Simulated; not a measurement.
**LiH with oxygen replacing H: Gradients around a point defect**

Defect: oxygen replacing H, cell charge -1, 54 atoms; a supercell of LiH (rock salt type, Fm-3m) built from a Materials Project structure (computed, not necessarily an observed phase), with the ions relaxed around the defect (PBE).

Space group Fm-3m (No. 225); a = 12.0517 Å.

```
site  Wyckoff  site symmetry       x       y       z
 Li1      32f            .3m  0.3339  0.8339  0.8339
 Li2      24e           4m.m  0.5000  0.0000  0.8445
 Li6      48h           m.m2  0.8333  0.1667  0.0000
Li27       4a           m-3m  0.0000  0.5000  0.5000
   O       4b           m-3m  0.5000  0.0000  0.0000
 H29      48i           m.m2  0.6700  0.1700  0.0000
 H32      32f            .3m  0.8333  0.1667  0.1667
 H42      24e           4m.m  0.0000  0.5000  0.3338
```

One atom of each set is listed; the run and its k-mesh use a cell of 54 atoms with edges of 8.52, 8.52, 8.52 Å.

Computed with an electronic-structure code: DFT, PBE, plane waves and PAW, scalar-relativistic, 420 eV cutoff, Γ-centred 3×3×3 k-points, Fermi–Dirac smearing 0.01 eV, cell charge -1.

Conventions: |V_zz| ≥ |V_yy| ≥ |V_xx|, η = (V_xx − V_yy)/V_zz, C_Q = eQV_zz/h.

Moments used: Q(17O) = -25.58 mb; Q(7Li) = -40.10 mb; Q(2H) = 2.858 mb.

(1) List the sites by distance from the defect with their parameters.

Answers

(1) The run is not spin-polarised.

```csv
site,atoms alike,distance (Å),to the next image (Å),V_zz (10²¹ V/m²),η,C_Q (MHz)
O,1,0.00,8.52,0.00,–,0
Li2,6,1.87,7.32,-0.25,0.00,0.240
H29,12,2.90,5.62,0.016,0.98,0.001
Li1,8,3.47,6.03,0.017,0.00,-0.016
H42,6,4.02,6.35,-0.047,0.00,-0.003
Li6,12,4.49,4.49,0.025,0.69,-0.024
H32,8,4.92,4.92,<0.005,–,≈0
Li27,1,6.03,6.03,0.00,–,0
```

In the pure host every site is cubic and has no gradient, so all of these come from the defect and its images; values under about 0.05 can also be noise of the relaxation.

The impurity has 6 Li at 1.87 Å.

The defect repeats with the cell of 54 atoms, so it feels its images. Li6, H32 and Li27 lie about as near to a second image as to the first, so V_zz and η there (zeros too) aren't those beside a lone defect. The relaxation keeps the site symmetry m-3m of the start, so the impurity can't leave its site; a start off the site could end lower. A uniform background compensates the cell's charge. With these PAW files V_zz is typically within 2 to 3 % of all-electron values, but misses above 10 % occur on Li.

The run behind this (54 atoms in its input) took 75 s (wall time) on one thread of Arm Neoverse V1. Command: `dft run input.yaml --threads 1 --pin off --max-ram 3072MiB --backend cpu --events-out ev --progress --plain --runs-dir out`. The machine was shared with other jobs. The program was a development build.
